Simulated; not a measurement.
# SnS2 (P6_3mc): notebook

The runs below take SnS2 through single point, equation of state, with LDA.

Program: an electronic-structure code. These are calculated values, not measurements. Logs are shortened: lines on timing, memory, paths and dates and some standing lists are left out, and cuts for length are marked.

## (1) The structure

Symmetry: P6_3mc, No. 186, hexagonal system. Conventional cell: a = 3.676 Å, b = 3.676 Å, c = 12.339 Å, α = 90.00°, β = 90.00°, γ = 120.00°. Sn (site symmetry 3m) is surrounded by 6 S at 2.58 Å. Around S (site symmetry 3m) lie 3 Sn at 2.58 Å. S (site symmetry 3m) is surrounded by 3 Sn at 2.58 Å.

Measurements of this composition are mostly on another form, of space group No. 164.

## (2) Single point, LDA, 22.62 Å³/atom (volume scaled by 0.94)

File input.yaml:

```yaml
crystal:
  lattice:
    - [3.6008085419, 0.0, 0.0]
    - [-1.8004042709, 3.1183916714, 0.0]
    - [0.0, 0.0, 12.0870626643]
  atoms:
    - { symbol: Sn, position: [0.6666666667, 0.3333333333, 0.12501007] }
    - { symbol: Sn, position: [0.3333333333, 0.6666666667, 0.62501007] }
    - { symbol: S, position: [0.0, 0.0, 0.50658781] }
    - { symbol: S, position: [0.0, 0.0, 0.00658781] }
    - { symbol: S, position: [0.3333333333, 0.6666666667, 0.24340412] }
    - { symbol: S, position: [0.6666666667, 0.3333333333, 0.74340412] }
kpoints:
  mp_grid: { grid: [8, 8, 3] }
scf:
  occupations: { method: fermi_dirac, width: 0.05 }
hamiltonian:
  xc: lda
  pseudopotentials: { kind: all_electron, lapw: { basis_error: 0.002 } }
output:
  forces: true
  stress: true
  eigenvalues: true
```

Potentials or basis: all-electron LAPW, scalar-relativistic.

Command:

```sh
$ dft run input.yaml --threads 4 --pin off --max-ram 12288MiB --backend cpu --events-out ev --progress --plain --runs-dir out
```

Log:

```text
Warning: RAYON_NUM_THREADS=4 ignored (pool sized by the plan → 4); use --threads N
LAPW: plane waves up to 7.710 Å⁻¹, error target 2.0e-3 eV per atom; small_component_spin mean_spin; S in spheres of 1.096 Å, 14 of its electrons in bands, Dirac shells []; Sn in spheres of 1.428 Å, 22 of its electrons in bands, Dirac shells [] (how accurate: hamiltonian.pseudopotentials.lapw.basis_error, Limitations)
Engine: dft, x86_64-unknown-linux-gnu
Pseudopotentials: kind: all_electron
Pseudopotential: Sn, LAPW, valence charge 22, lapw/all_electron/scalar/gaussian/Sn, Koelling and Harmon's equation, gaussian nucleus
Pseudopotential: S, LAPW, valence charge 14, lapw/all_electron/scalar/gaussian/S, Koelling and Harmon's equation, gaussian nucleus
Functional definition: SPW92
  exchange = slater_x
  correlation = pw_c
Crystal: 6 atoms, lattice volume = 135.722 Å³
Basis set: ecut = 226.4726945771175 eV, 1067 PW (Γ), exchange–correlation at level 2
Bands: 60, of which v1, the nominal top of the filled ones, is band 50 counted from 1 (49 counted from 0)
Symmetry: 12 space group operations
Space group: P63mc (ITA 186), of the structure as read, at distance tolerance 5.1e-5 Å
k-points: 20 of 192 (time reversal used)
Non-local potential: Sn, projectors of the file, none
Non-local potential: S, projectors of the file, none
Initial density: superposition of atomic densities (chi_scale 0.1, normalization cell, long waves kept (reshape's long-wave potential 0.18 eV rms))
Initial wavefunctions: plane waves of lowest kinetic energy (no species holds an atomic orbital)
Functional: x = slater, c = lda
iter 1 solved again at ethr=2.63e-3 eV; its pass at ethr=1.00e-1 eV (dr2=2.63e0 eV) is discarded
SCF iter   1: F=—  HF=-379214.161333 eV  |F-HF|=—  |Δ(HF+E_count)|=         —  Δρ=3.64e-2  dr2=2.63e0  ethr=2.63e-3  ⟨swp⟩=2.0  Hψ=8286  notcnv=0
preconditioner: auto → Resta (q_TF=auto, 2.593 Å⁻¹)  ε∞=3.0  [insulator: Δε(μ)=1.875 eV  Ē_g=16.301 eV  σ=0.050 eV  W_gap=1.00  n_scr=50 (ndim 8)  ℏωp=23.0 eV  f_vac=0.129  D(μ)=0.00/eV (n_scr^D=0)  ε∞_Penn≈3.0]
SCF iter   2: F=—  HF=-379213.166365 eV  |F-HF|=—  |Δ(HF+E_count)|=   9.95e-1  Δρ=1.49e-2  dr2=3.40e-1  ethr=2.63e-3  ⟨swp⟩=3.0  Hψ=3547  notcnv=0
SCF iter   3: F=—  HF=-379213.075338 eV  |F-HF|=—  |Δ(HF+E_count)|=   9.10e-2  Δρ=6.77e-3  dr2=7.02e-2  ethr=3.40e-4  ⟨swp⟩=2.0  Hψ=3440  notcnv=0
iter 4 solved again at ethr=2.63e-6 eV; its pass at ethr=7.02e-5 eV (dr2=2.63e-3 eV) is discarded
SCF iter   4: F=—  HF=-379213.062898 eV  |F-HF|=—  |Δ(HF+E_count)|=         —  Δρ=1.30e-3  dr2=2.59e-3  ethr=2.63e-6  ⟨swp⟩=2.0  Hψ=5851  notcnv=0
the basis was enlarged: its passes take 6.2 MiB over the memory plan, 4 of 4 planned eigensolver slots
SCF iter   5: F=—  HF=-379213.061712 eV  |F-HF|=—  |Δ(HF+E_count)|=   1.19e-3  Δρ=3.04e-4  dr2=1.29e-4  ethr=2.59e-6  ⟨swp⟩=2.1  Hψ=3249  notcnv=0
SCF iter   6: F=—  HF=-379213.061690 eV  |F-HF|=—  |Δ(HF+E_count)|=   2.12e-5  Δρ=1.21e-4  dr2=2.07e-5  ethr=1.29e-7  ⟨swp⟩=2.0  Hψ=3240  notcnv=0
SCF iter   7: F=—  HF=-379213.061702 eV  |F-HF|=—  |Δ(HF+E_count)|=   1.15e-5  Δρ=2.64e-5  dr2=1.26e-6  ethr=2.07e-8  ⟨swp⟩=2.9  Hψ=3277  notcnv=0
SCF iter   8: F=-379213.061703 eV  HF=-379213.061703 eV  |F-HF|=1.59e-8  |Δ(HF+E_count)|=   9.81e-7  Δρ=6.53e-6  dr2=9.09e-8  ethr=1.26e-9  ⟨swp⟩=3.0  Hψ=3403  notcnv=0
SCF 1 converged in 8 iterations: F = -379213.061703 eV  dr2 = 9.09e-8
SCF converged after 8 iterations
Free energy (F): -379213.061703 eV
Harris-Foulkes:  -379213.061703 eV  (|F-HF|=1.59e-8)
Internal energy: -379213.061703 eV  (E = F + TS)
E sigma→0 (E₀):  -379213.061703 eV
Entropy (-TS):   -0.000000 eV (-0.000 meV/atom)
Fermi energy:    8.569218 eV
--- Per-component energies (eV) ---
  E_band       = -6516.136854
  E_kinetic    = 396650.124787
  E_xc         = -11364.384928
  E_electrostatic = -764498.801561  (all electrons and nuclei)
  E_smearing   = -0.000000  (= −TS)
  E_closure    = 0.000000  (closes the sum)
  E_atoms      = -379183.098635  (free atoms, spherical and without spin; not in F)
  Σ components = -379213.061703   (vs F -379213.061703, Δ=0.00e0)
  Basis errors (estimates in eV, not in F): energy 8.6e-4 per atom: plane waves 8.3e-4 (5.0e-4 summed), levels above the bands 7.1e-65, relativity 4.5e-9, radial functions 3.2e-5, core shells 2.4e-8; eigenvalues (radial functions only) 3.6e-6; not estimated: angular momenta, meshes, grids; target (lapw.basis_error) 2.0e-3; muffin-tin radii S 1.096 Å, Sn 1.428 Å
--- Forces (eV/Å), atoms counted from 1 ---
  atom   1  Sn    -0.00000000     0.00000000     0.00094827
  atom   2  Sn     0.00000000    -0.00000000     0.00094827
  atom   3  S     -0.00000000     0.00000000    -0.58435531
  atom   4  S      0.00000000    -0.00000000    -0.58435531
  atom   5  S     -0.00000000     0.00000000     0.58339453
  atom   6  S      0.00000000     0.00000000     0.58339453
  max |Σ_I F_I| component: 2.50e-5 eV/Å
--- Stress (GPa, compression-positive) ---
        2.684431      -0.000000       0.000000
       -0.000000       2.684431       0.000000
        0.000000       0.000000       2.915008
  P = ⅓ Tr σ = 2.7613 GPa (27.613 kbar)
--- Band table (eV; the first three rows and the last of 20) ---
  k-point 0: bands = ["-195.4773", "-195.4773", "-195.4734", "-195.4734", "-141.1887", "-141.1887", "-141.1887", "-141.1887", "-141.1846", "-141.1846", "-141.1846", "-141.1846", "-141.1389", "-141.1389", "-141.1354", "-141.1354", "-120.4421", "-120.4421", "-76.3766", "-76.3766", "-76.3766", "-76.3766", "-76.3707", "-76.3707", "-12.9420", "-12.9420", "-12.9420", "-12.9420", "-12.8807", "-12.8806", "-12.8484", "-12.8484", "-12.8484", "-12.8484", "-6.1863", "-6.0820", "-4.2029", "-3.9510", "2.3934", "3.2928", "6.0883", "7.1744", "7.1744", "7.2431", "7.2431", "7.6256", "7.6256", "7.7082", "7.7082", "7.7806", "9.9990", "11.0217", "11.4382", "11.5599", "13.1420", "13.1420", "13.2291", "13.2291", "16.4592", "16.8950"]
  k-point 1: bands = ["-195.4773", "-195.4773", "-195.4734", "-195.4734", "-141.1887", "-141.1887", "-141.1887", "-141.1887", "-141.1846", "-141.1846", "-141.1846", "-141.1846", "-141.1389", "-141.1389", "-141.1354", "-141.1354", "-120.4421", "-120.4421", "-76.3766", "-76.3766", "-76.3766", "-76.3766", "-76.3707", "-76.3707", "-12.9420", "-12.9420", "-12.9420", "-12.9420", "-12.8807", "-12.8806", "-12.8484", "-12.8484", "-12.8484", "-12.8484", "-6.1619", "-6.1099", "-4.1395", "-4.0137", "2.5802", "3.0176", "6.5032", "7.1895", "7.1895", "7.2235", "7.2235", "7.3125", "7.6486", "7.6486", "7.6895", "7.6895", "10.3429", "10.8303", "11.4663", "11.5268", "13.1639", "13.1639", "13.2075", "13.2075", "16.4800", "16.6175"]
  k-point 2: bands = ["-195.4773", "-195.4773", "-195.4734", "-195.4734", "-141.1887", "-141.1887", "-141.1887", "-141.1887", "-141.1846", "-141.1846", "-141.1846", "-141.1846", "-141.1389", "-141.1389", "-141.1354", "-141.1354", "-120.4421", "-120.4421", "-76.3768", "-76.3768", "-76.3767", "-76.3767", "-76.3707", "-76.3707", "-12.9549", "-12.9549", "-12.9316", "-12.9316", "-12.8722", "-12.8720", "-12.8553", "-12.8552", "-12.8470", "-12.8470", "-5.9986", "-5.8950", "-4.0552", "-3.8119", "2.4262", "3.1372", "5.8295", "6.1151", "6.2931", "6.6864", "6.7712", "6.9762", "7.0423", "7.7153", "7.7824", "7.8339", "10.7873", "11.1021", "12.2284", "12.2817", "13.1219", "13.5440", "13.5549", "13.6588", "15.6338", "15.9846"]
  k-point 19: bands = ["-195.4773", "-195.4773", "-195.4734", "-195.4734", "-141.1887", "-141.1887", "-141.1887", "-141.1887", "-141.1846", "-141.1846", "-141.1846", "-141.1846", "-141.1389", "-141.1389", "-141.1354", "-141.1354", "-120.4421", "-120.4421", "-76.3773", "-76.3773", "-76.3771", "-76.3771", "-76.3706", "-76.3706", "-12.9974", "-12.9974", "-12.9491", "-12.9491", "-12.8639", "-12.8639", "-12.8332", "-12.8332", "-12.8144", "-12.8144", "-3.6410", "-3.6242", "-3.3023", "-3.2866", "0.5107", "0.5157", "3.6116", "3.6574", "3.9884", "4.0586", "4.6870", "4.8187", "6.7670", "6.9627", "7.2646", "7.3292", "10.5814", "10.5885", "13.6721", "13.7706", "14.1909", "14.3633", "15.2004", "15.2061", "15.4575", "15.8518"]
```

Wall time 6.4 s (4 threads of Intel Xeon 6975P-C (Granite Rapids), shared host); peak memory 0.59 GiB.

What came out:

```
Free energy            : -379213.0617 eV
Pressure               : 2.8 GPa
Largest force          : 0.584 eV/Å
Band gap on the k mesh : 1.33 eV, indirect (least direct gap 1.55 eV)
```

Caveat: spin-orbit coupling is left out, which moves the levels of the heavy elements; an odd mesh through Γ misses points on the zone boundary, where band edges often lie.

## (3) Single point, LDA, 23.10 Å³/atom (volume scaled by 0.96)

input.yaml: that of step 2 with these lines changed.

```diff
@@ -2,5 +2,5 @@
   lattice:
-    - [3.6008085419, 0.0, 0.0]
-    - [-1.8004042709, 3.1183916714, 0.0]
-    - [0.0, 0.0, 12.0870626643]
+    - [3.626167184, 0.0, 0.0]
+    - [-1.813083592, 3.1403528997, 0.0]
+    - [0.0, 0.0, 12.1721856285]
   atoms:
```

Potentials or basis: all-electron LAPW, scalar-relativistic.

Command:

```sh
$ dft run input.yaml --threads 4 --pin off --max-ram 12288MiB --backend cpu --events-out ev --progress --plain --runs-dir out
```

It took 6.5 s on 4 threads of Intel Xeon 6975P-C (Granite Rapids), shared host; peak memory 0.6 GiB.

It converged, with:

* Free energy: -379213.0942 eV
* Pressure: 0.9 GPa
* Largest force: 0.350 eV/Å
* Band gap on the k mesh: 1.29 eV, indirect (least direct gap 1.51 eV)

Caveat: spin-orbit coupling is left out, which moves the levels of the heavy elements; an odd mesh through Γ misses points on the zone boundary, where band edges often lie.

## (4) Single point, LDA, 23.58 Å³/atom (volume scaled by 0.98)

input.yaml: that of step 3 with these lines changed.

```diff
@@ -2,5 +2,5 @@
   lattice:
-    - [3.626167184, 0.0, 0.0]
-    - [-1.813083592, 3.1403528997, 0.0]
-    - [0.0, 0.0, 12.1721856285]
+    - [3.6511760239, 0.0, 0.0]
+    - [-1.8255880119, 3.1620111903, 0.0]
+    - [0.0, 0.0, 12.2561343891]
   atoms:
```

Command:

```sh
$ dft run input.yaml --threads 4 --pin off --max-ram 12288MiB --backend cpu --events-out ev --progress --plain --runs-dir out
```

Run time: 7 s. Hardware: 4 threads of Intel Xeon 6975P-C (Granite Rapids), shared host; peak memory 0.59 GiB.

Results (log left out):

| Quantity | Value |
| --- | --- |
| Free energy | -379213.0949 eV |
| Pressure | -0.8 GPa |
| Largest force | 0.135 eV/Å |
| Band gap on the k mesh | 1.26 eV, indirect (least direct gap 1.48 eV) |

Caveat: spin-orbit coupling is left out, which moves the levels of the heavy elements; an odd mesh through Γ misses points on the zone boundary, where band edges often lie.

## (5) Single point, LDA, 24.06 Å³/atom

input.yaml: that of step 4 with these lines changed.

```diff
@@ -2,5 +2,5 @@
   lattice:
-    - [3.6511760239, 0.0, 0.0]
-    - [-1.8255880119, 3.1620111903, 0.0]
-    - [0.0, 0.0, 12.2561343891]
+    - [3.6758468805, 0.0, 0.0]
+    - [-1.8379234402, 3.1833767789, 0.0]
+    - [0.0, 0.0, 12.33894862]
   atoms:
```

Command:

```sh
$ dft run input.yaml --threads 4 --pin off --max-ram 12288MiB --backend cpu --events-out ev --progress --plain --runs-dir out
```

Wall time 7 s (4 threads of Intel Xeon 6975P-C (Granite Rapids), shared host); peak memory 0.59 GiB.

It converged, with:

| Item | Value |
| --- | --- |
| Free energy | -379213.0673 eV |
| Pressure | -2.3 GPa |
| Largest force | 0.064 eV/Å |
| Band gap on the k mesh | 1.22 eV, indirect (least direct gap 1.44 eV) |

Caveat: spin-orbit coupling is left out, which moves the levels of the heavy elements; an odd mesh through Γ misses points on the zone boundary, where band edges often lie.

## (6) Single point, LDA, 24.55 Å³/atom (volume scaled by 1.02)

input.yaml: that of step 5 with these lines changed.

```diff
@@ -2,5 +2,5 @@
   lattice:
-    - [3.6758468805, 0.0, 0.0]
-    - [-1.8379234402, 3.1833767789, 0.0]
-    - [0.0, 0.0, 12.33894862]
+    - [3.7001909468, 0.0, 0.0]
+    - [-1.8500954733, 3.2044593587, 0.0]
+    - [0.0, 0.0, 12.420665893]
   atoms:
```

Potentials or basis: all-electron LAPW, scalar-relativistic.

Command:

```sh
$ dft run input.yaml --threads 4 --pin off --max-ram 12288MiB --backend cpu --events-out ev --progress --plain --runs-dir out
```

Wall time 6.2 s (4 threads of Intel Xeon 6975P-C (Granite Rapids), shared host); peak memory 0.58 GiB.

The run converged. Its results:

| Item | Value |
| --- | --- |
| Free energy | -379213.0146 eV |
| Pressure | -3.6 GPa |
| Largest force | 0.245 eV/Å |
| Band gap on the k mesh | 1.18 eV, indirect (least direct gap 1.40 eV) |

Caveat: spin-orbit coupling is left out, which moves the levels of the heavy elements; an odd mesh through Γ misses points on the zone boundary, where band edges often lie.

## (7) Single point, LDA, 25.03 Å³/atom (volume scaled by 1.04)

input.yaml: that of step 6 with these lines changed.

```diff
@@ -2,5 +2,5 @@
   lattice:
-    - [3.7001909468, 0.0, 0.0]
-    - [-1.8500954733, 3.2044593587, 0.0]
-    - [0.0, 0.0, 12.420665893]
+    - [3.724218834, 0.0, 0.0]
+    - [-1.8621094169, 3.2252681194, 0.0]
+    - [0.0, 0.0, 12.5013218276]
   atoms:
```

Command:

```sh
$ dft run input.yaml --threads 4 --pin off --max-ram 12288MiB --backend cpu --events-out ev --progress --plain --runs-dir out
```

Run time: 6.7 s. Hardware: 4 threads of Intel Xeon 6975P-C (Granite Rapids), shared host; peak memory 0.58 GiB.

Results (log left out):

```
Free energy            : -379212.9396 eV
Pressure               : -4.7 GPa
Largest force          : 0.412 eV/Å
Band gap on the k mesh : 1.14 eV, indirect (least direct gap 1.36 eV)
```

Caveat: spin-orbit coupling is left out, which moves the levels of the heavy elements; an odd mesh through Γ misses points on the zone boundary, where band edges often lie.

## (8) Single point, LDA, 25.51 Å³/atom (volume scaled by 1.06)

input.yaml: that of step 7 with these lines changed.

```diff
@@ -2,5 +2,5 @@
   lattice:
-    - [3.724218834, 0.0, 0.0]
-    - [-1.8621094169, 3.2252681194, 0.0]
-    - [0.0, 0.0, 12.5013218276]
+    - [3.7479406126, 0.0, 0.0]
+    - [-1.8739703063, 3.2458117824, 0.0]
+    - [0.0, 0.0, 12.5809502282]
   atoms:
```

Command:

```sh
$ dft run input.yaml --threads 4 --pin off --max-ram 12288MiB --backend cpu --events-out ev --progress --plain --runs-dir out
```

Wall time 6.8 s (4 threads of Intel Xeon 6975P-C (Granite Rapids), shared host); peak memory 0.57 GiB.

The run converged. Its results:

```yaml
Free_energy: -379212.8449 eV
Pressure: -5.8 GPa
Largest_force: 0.565 eV/Å
Band_gap_on_the_k_mesh: 1.11 eV, indirect (least direct gap 1.32 eV)
```

Caveat: spin-orbit coupling is left out, which moves the levels of the heavy elements; an odd mesh through Γ misses points on the zone boundary, where band edges often lie.

## (9) Equation of state, LDA

Potentials or basis: all-electron LAPW, scalar-relativistic.

No new run: the results of the series are fitted here.

Results:

* Equilibrium volume: 23.35 Å³/atom
* Bulk modulus at fixed shape and positions: 81 GPa
* Pressure derivative of the bulk modulus: 4.8

Energy against volume, from the lowest point:
```tsv
volume (Å³/atom)	energy (meV/atom)
22.620	5.54
23.102	0.12
23.583	0.00
24.064	4.60
24.546	13.38
25.027	25.88
25.508	41.68
```

Caveat: the cell was scaled at fixed shape and fractional positions, which overstates the stiffness of a crystal with free parameters, most of all of layers and chains.
